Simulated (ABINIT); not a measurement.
# LaP (Fm-3m) in ABINIT: notebook, part 2 of 2

ABINIT 10.8.3 (patched build). The steps go on from the part before.

### Step 6. Band structure, BLYP

File run.abi:

```
# Datasets: ground state, then fixed potential
ndtset 2

# Pseudopotentials
pp_dirpath "./"
pseudos "La.GGA_PBE-JTH.xml, P.GGA_PBE-JTH.xml"

# Structure
acell 8.0508348978 8.0508348978 8.0508348978
rprim
     0.0000000000     0.7071067812     0.7071067812
     0.7071067812     0.0000000000     0.7071067812
     0.7071067812     0.7071067812     0.0000000000
ntypat 2
znucl 57 15
natom 2
typat 1 2
xred
     0.0000000000     0.0000000000     0.0000000000
     0.5000000000     0.5000000000     0.5000000000

# Plane-wave basis
ecut 25.0
pawecutdg 47.0

# Exchange and correlation
ixc -106131

# Bands and occupations
occopt 3
tsmear 0.05 eV

# SCF cycle
nstep 100

# Output
iomode 3
prtwf 0
prteig 0
prtebands 0
enunit 1
prtden1 1

# Dataset 1
kptopt1 1
ngkpt1 8 8 8
nshiftk1 1
shiftk1 0.0 0.0 0.0
nband1 15
tolvrs1 1.0e-9

# Dataset 2: bands along G-X-W-K-G-L-U-W-L-K
iscf2 -2
getden2 1
nband2 19
nbdbuf2 2
tolwfr2 1.0e-12
kptopt2 -9
ndivsm2 6
prteig2 1
kptbounds2
     0.0000000000     0.0000000000     0.0000000000
     0.5000000000     0.0000000000     0.5000000000
     0.5000000000     0.2500000000     0.7500000000
     0.3750000000     0.3750000000     0.7500000000
     0.0000000000     0.0000000000     0.0000000000
     0.5000000000     0.5000000000     0.5000000000
     0.6250000000     0.2500000000     0.6250000000
     0.5000000000     0.2500000000     0.7500000000
     0.5000000000     0.5000000000     0.5000000000
     0.3750000000     0.3750000000     0.7500000000
```

Potentials or basis: JTH PAW PBE v2.0.

On the command line:

```
$ abinit run.abi > log 2>&1
```

The run converged. Its results:

* Free energy: -1053.7767 eV
* Pressure: 5.0 GPa
* Band gap on the k mesh: none (metal or under the smearing width)
* Valence electrons inside the program's atomic spheres: La 7.90; P 1.61

Levels at the corners of the path, in eV from the Fermi level:
| point | band 4 | band 5 | band 6 | band 7 | band 8 | band 9 | band 10 | band 11 | band 12 | band 13 |
| --- | --- | --- | --- | --- | --- | --- | --- | --- | --- | --- |
| Γ | -15.50 | -9.24 | 0.01 | 0.01 | 0.01 | 1.75 | 1.75 | 1.75 | 2.57 | 2.58 |
| X | -15.69 | -8.89 | -0.89 | -0.18 | -0.18 | -0.03 | 2.82 | 2.85 | 2.92 | 2.92 |
| W | -15.74 | -8.50 | -1.72 | -0.98 | -0.98 | 2.17 | 2.17 | 2.88 | 2.88 | 2.93 |
| K | -15.64 | -8.53 | -1.61 | -0.99 | -0.98 | 1.38 | 2.74 | 2.74 | 2.89 | 2.92 |
| Γ | -15.50 | -9.24 | 0.01 | 0.01 | 0.01 | 1.75 | 1.75 | 1.75 | 2.57 | 2.58 |
| L | -15.55 | -7.81 | -3.02 | -1.73 | -1.73 | 2.46 | 2.68 | 2.68 | 2.95 | 2.95 |
| U | -15.64 | -8.53 | -1.61 | -0.99 | -0.98 | 1.38 | 2.74 | 2.74 | 2.89 | 2.92 |
| W | -15.74 | -8.50 | -1.72 | -0.98 | -0.98 | 2.17 | 2.17 | 2.88 | 2.88 | 2.93 |
| L | -15.55 | -7.81 | -3.02 | -1.73 | -1.73 | 2.46 | 2.68 | 2.68 | 2.95 | 2.95 |
| K | -15.64 | -8.53 | -1.61 | -0.99 | -0.98 | 1.38 | 2.74 | 2.74 | 2.89 | 2.92 |

Caveat: the PAW data sets were made with another functional, which shifts forces and pressure a little; spin-orbit coupling is left out, which moves the levels of the heavy elements.

### Step 7. Band structure, LDA-PZ

File run.abi:

```
ndtset 2

pp_dirpath "./"
pseudos "La.LDA_PW-JTH.xml, P.LDA_PW-JTH.xml"

acell 3*1.0
rprim
     0.0000000000     5.6927999504     5.6927999504
     5.6927999504     0.0000000000     5.6927999504
     5.6927999504     5.6927999504     0.0000000000
ntypat 2
znucl 57 15
natom 2
typat 1 2
xred
     0.0000000000     0.0000000000     0.0000000000
     0.5000000000     0.5000000000     0.5000000000

ecut 680.284656 eV
pawecutdg 47.0

ixc 2

occopt 3
tsmear 0.05 eV

nstep 100

iomode 3
prtwf 0
prteig 0
prtebands 0
prtden1 1
prtvha1 1
prtvclmb1 1
prtpot1 1

kptopt1 1
ngkpt1 8 8 8
nshiftk1 1
shiftk1 0.0 0.0 0.0
nband1 15
tolvrs1 1.0e-9

iscf2 -2
getden2 1
nband2 19
nbdbuf2 2
tolwfr2 1.0e-12
kptopt2 -9
ndivsm2 8
prteig2 1
prtvol2 -3
kptbounds2
     0.0000000000     0.0000000000     0.0000000000
     0.5000000000     0.0000000000     0.5000000000
     0.5000000000     0.2500000000     0.7500000000
     0.3750000000     0.3750000000     0.7500000000
     0.0000000000     0.0000000000     0.0000000000
     0.5000000000     0.5000000000     0.5000000000
     0.6250000000     0.2500000000     0.6250000000
     0.5000000000     0.2500000000     0.7500000000
     0.5000000000     0.5000000000     0.5000000000
     0.3750000000     0.3750000000     0.7500000000
```

Potentials or basis: JTH PAW LDA v2.0.

On the command line:

```
$ abinit run.abi > log 2>&1
```

Results (log left out):

```yaml
Free_energy: -1061.4429 eV
Pressure: -3.1 GPa
Band_gap_on_the_k_mesh: none (metal or under the smearing width)
Valence_electrons_inside_the_program's_atomic_spheres: La 7.89; P 1.59
```

Levels at the corners of the path, in eV from the Fermi level:
```tsv
point	band 4	band 5	band 6	band 7	band 8	band 9	band 10	band 11	band 12	band 13
Γ	-15.25	-9.16	0.11	0.11	0.11	1.72	1.72	1.72	2.58	2.61
X	-15.45	-8.77	-0.88	-0.17	-0.10	-0.10	2.86	2.90	2.97	2.97
W	-15.50	-8.36	-1.67	-0.98	-0.98	2.17	2.17	2.93	2.93	2.99
K	-15.40	-8.39	-1.62	-0.98	-0.91	1.32	2.77	2.79	2.94	2.98
Γ	-15.25	-9.16	0.11	0.11	0.11	1.72	1.72	1.72	2.58	2.61
L	-15.30	-7.64	-3.09	-1.67	-1.67	2.43	2.72	2.72	3.00	3.00
U	-15.40	-8.39	-1.62	-0.98	-0.91	1.32	2.77	2.79	2.94	2.98
W	-15.50	-8.36	-1.67	-0.98	-0.98	2.17	2.17	2.93	2.93	2.99
L	-15.30	-7.64	-3.09	-1.67	-1.67	2.43	2.72	2.72	3.00	3.00
K	-15.40	-8.39	-1.62	-0.98	-0.91	1.32	2.77	2.79	2.94	2.98
```

Caveat: spin-orbit coupling is left out, which moves the levels of the heavy elements.

### Step 8. The runs side by side

| task | level | potentials or basis | cutoff (eV) | fine-grid cutoff | gap on the mesh (eV) | pressure (GPa) |
| --- | --- | --- | --- | --- | --- | --- |
| band structure | AM05 | JTH PAW PBE v2.0 | 680 | 1278.94 eV | none | -1.3 |
| band structure | BP86 | JTH PAW PBE v2.0 | 680 | 1278.94 eV | none | 1.7 |
| equation of state | PBE | JTH PAW PBE v2.0 | 544 | 1088.46 eV | - | - |
| band structure | RPBE | JTH PAW PBE v2.0 | 680 | 1278.94 eV | none | 2.9 |
| band structure | BLYP | JTH PAW PBE v2.0 | 680 | 1278.94 eV | none | 5.0 |
| band structure | LDA-PZ | JTH PAW LDA v2.0 | 680 | 1278.94 eV | none | -3.1 |

Alike in all rows: no spin polarisation; cell as given; k mesh 8 × 8 × 8; smearing fermi-dirac 0.05 eV.

Caveats: spin-orbit coupling is left out, which moves the levels of the heavy elements (some runs); the PAW data sets were made with another functional, which shifts forces and pressure a little (some runs); pressures at fixed basis lie under the slope of the energies (some runs).

Total energies depend on the potentials used, so only differences within one code and one set of settings carry meaning.
